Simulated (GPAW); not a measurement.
SrFeO3:

```xyz
5
Lattice="3.8288 0.0000 0.0000 0.0000 3.8288 0.0000 0.0000 0.0000 3.8288" Properties=species:S:1:pos:R:3 pbc="T T T"
Sr    0.0000    0.0000    0.0000
Fe    1.9144    1.9144    1.9144
O     1.9144    1.9144    0.0000
O     1.9144    0.0000    1.9144
O     0.0000    1.9144    1.9144
```

The cell is a database's computed one.

Base run:

| Property | Result |
| --- | --- |
| Program | GPAW 26.7.0 |
| Functional | PBEsol |
| Potentials or basis | PAW data sets generated in the run's folder for this functional |
| Cutoff | 800 eV |
| Basis | pw |
| k mesh | 5 × 5 × 5 |
| Occupations | fermi-dirac, width 0.05 eV |
| Spin | collinear spin, ferromagnetic start |
| Starting moments | [0.0, 3.0, 0.0, 0.0, 0.0] μB |

Its results: pressure -4.7 GPa; net moment 3.10 μB per cell; site moments Sr +0.01; Fe +2.60; O +0.09 μB.

Q: After a change of settings the same cell gave: pressure -11.8 GPa; net moment 3.09 μB per cell; site moments Sr +0.01; Fe +2.54; O +0.10 μB. Which change was it?
A. hubbard terms from none to Fe d U = 5 eV
B. k mesh from 5 × 5 × 5 to 7 × 7 × 7
C. k mesh from 5 × 5 × 5 to 7 × 7 × 7; spin from collinear spin, ferromagnetic start to collinear spin, ferromagnetic start, spin-orbit coupling
D. functional from PBEsol to LDA

A: D.

LDA binds more tightly than PBEsol, so the same cell stands under less pressure.

Caveats: a cell with one magnetic atom can't hold antiferromagnetic order, which such compounds often take.

Not every run made on this cell is shown here.

Wall time of the runs with 5 atoms in the input: PBEsol+U single point (6 runs), 38 to 42 s each; PBEsol single point (2 runs), 39 to 68 s each; PBEsol band structure, 2.3 min; LDA band structure, 2.4 min. They ran on one thread of Arm Neoverse V2 or Intel Xeon 6975P-C (Granite Rapids). Each time covers all that its run computed. The hosts were shared, so the times are rough.
